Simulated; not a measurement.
## Perturbing Hg3Te2Br2

Base: a COD entry whose atoms were relaxed with PBE, the cell held.

```
CELL_PARAMETERS angstrom
-4.77000 4.77000 4.77000
4.77000 -4.77000 4.77000
4.77000 4.77000 -4.77000
ATOMIC_POSITIONS crystal
Hg 0.25000 0.56308 0.31308
Hg 0.75000 0.93692 0.18692
Hg 0.31308 0.25000 0.56308
Hg 0.18692 0.75000 0.93692
Hg 0.56308 0.31308 0.25000
Hg 0.93692 0.18692 0.75000
Te 0.56309 0.56309 0.56309
Te 0.50000 0.00000 0.93691
Te 0.93691 0.50000 0.00000
Te 0.00000 0.93691 0.50000
Br 0.03591 0.03591 0.03591
Br 0.50000 0.00000 0.46409
Br 0.46409 0.50000 0.00000
Br 0.00000 0.46409 0.50000
```

Atom numbers follow the list; atoms alike are taken as one site, whose name carries the number of the first.

All values are calculated (DFT, PBE, plane waves and PAW, scalar-relativistic, 420 eV cutoff, Γ-centred 4×4×4 k-points, Fermi–Dirac smearing 0.02 eV), not measured.

(1) Variant: atom 11 (Br) moved by 0.05 Å along (0.050, 0.000, 0.000) Å. What happens to the gradients (10²¹ V/m²)?

Answers

(1) 

| site | atoms | V_zz base | η base | V_zz variant | η variant |
| --- | --- | --- | --- | --- | --- |
| Hg1 | 1 | -40.3 | 0.31 | -40.2 | 0.31 |
| Hg2 | 2 | -40.3 | 0.31 | -39.9 | 0.34 |
| Hg3 | 3 | -40.3 | 0.31 | -40.2 | 0.31 |
| Hg4 | 4 | -40.3 | 0.31 | -40.8 | 0.31 |
| Hg5 | 5 | -40.3 | 0.31 | -40.3 | 0.31 |
| Hg6 | 6 | -40.3 | 0.31 | -40.3 | 0.31 |
| Te7 | 7 | -10.74 | 0.00 | -11.12 | 0.00 |
| Te8 | 8 | -10.74 | 0.00 | -10.63 | 0.06 |
| Te9 | 9 | -10.74 | 0.00 | -10.99 | 0.05 |
| Te10 | 10 | -10.74 | 0.00 | -10.91 | 0.02 |
| Br11 | 11 | -9.45 | 0.00 | -9.03 | 0.22 |
| Br12 | 12 | -9.45 | 0.00 | -9.44 | 0.00 |
| Br13 | 13 | -9.45 | 0.00 | -9.42 | 0.01 |
| Br14 | 14 | -9.45 | 0.00 | -9.46 | 0.01 |

The largest change of V_zz is on Hg4, from -40.3 to -40.8. In per cent, |V_zz| changes by -1 to +1 on Hg, -1 to +4 on Te, -4 to 0 on Br (all sites that start above 0.5). Where |V_zz| stays above 0.1, η moves most on Br11, from 0.00 to 0.22. The number of symmetry-distinct sites goes from 3 to 14.

Spin–orbit coupling is left out, which by the program's warning shifts gradients at and beside heavy atoms such as Hg by some per cent, and by up to a factor of two.

Timing: of two timed runs behind this (inputs of 14 atoms), the shorter took 3.1 min of wall time and the longer 4.8 min, on one thread of Arm Neoverse V1. Launch command: `dft run input.yaml --threads 1 --pin off --max-ram 3072MiB --backend cpu --events-out ev --progress --plain --runs-dir out`. The hosts were shared, so the times are rough. The program was a development build.
